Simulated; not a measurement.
## V on an Al site in AlN

Computed with DFT PBE, scalar-relativistic, plane waves, PAW. (420 eV cutoff, 2×2×2 k-mesh, shifted by half a step, Gaussian smearing of 0.01 eV, collinear spin)

Host crystal, relaxed:

```
Al N
1.0
     0.00000    2.20159    2.20159
     2.20159    0.00000    2.20159
     2.20159    2.20159    0.00000
Al N
1 1
Cartesian
  0.0000 0.0000 0.0000
  3.3024 3.3024 3.3024
```

Supercell of 32 atoms, rows in host cell vectors: 1 -3 1; -3 1 1; 1 1 -3. Atoms relax at the host's cell from a start displaced at random by 0.05 Å near the defect, so other minima may exist. The cell is small, so energies carry finite-size errors of tenths of an eV. The host's Kohn–Sham gap is 3.31 eV. Atoms are taken from and returned to the elements' standard states. Charged cells are corrected for image charges with the computed static dielectric tensor (mean 8.7) and aligned with the host's potential at far atoms (alignment terms reach 0.38 eV; the program doubts the alignment in some charges, where it is up to 0.38 eV). No band-filling term is added, and the Fermi level counts from the host's valence band top.

Defect: V on an Al site at (0.000, 0.000, 0.000) of the host cell.

(1) What is the formation energy of the neutral defect?

(2) Does the neutral defect carry a moment, and how do its surroundings relax?

(3) Charges +1, 0, -1 were computed. Which is stable where in the gap?

Results:

(1) 2.50 eV.

(2) It changes the cell's moment by 2.00 μB. The nearest neighbours before are 4 N at 1.91 Å; after relaxation the atoms near the site are 4 N at 1.97 Å; the largest move is 0.07 Å.

(3) Among the charges computed the stable one is +1 at the valence band top, changing to 0 at 2.18 eV. In charge -1 the extra carrier would gain by moving to a band edge of the host, so it isn't bound in the gap. In charge -1 the cell has partly filled bands: a level of the defect may be part filled, the carrier may sit in the host's bands, or levels may cross between the k points, so transitions that involve it are doubtful. Levels between neighbouring charges: (+1/0) 2.18 eV, (0/-1) 3.79 eV.

Timing: 7 of the runs behind this needed 1.1 s to 2.7 min of wall time each (median 4.7 s), on 1 to 4 threads of AMD EPYC 9R45 (Zen 5) or Arm Neoverse V1 (where recorded). Among them: PBE single point, 1.1 s on 4 threads; PBE relaxation (3 runs), 60 s to 2.7 min each on 4 threads. Launch command of the longest: `dft run input.yaml --threads 4 --pin off --max-ram 10240MiB --backend cpu --events-out ev --progress --plain --runs-dir out`. Each time covers all that its run computed. Some machines were shared, and the program was a development build.
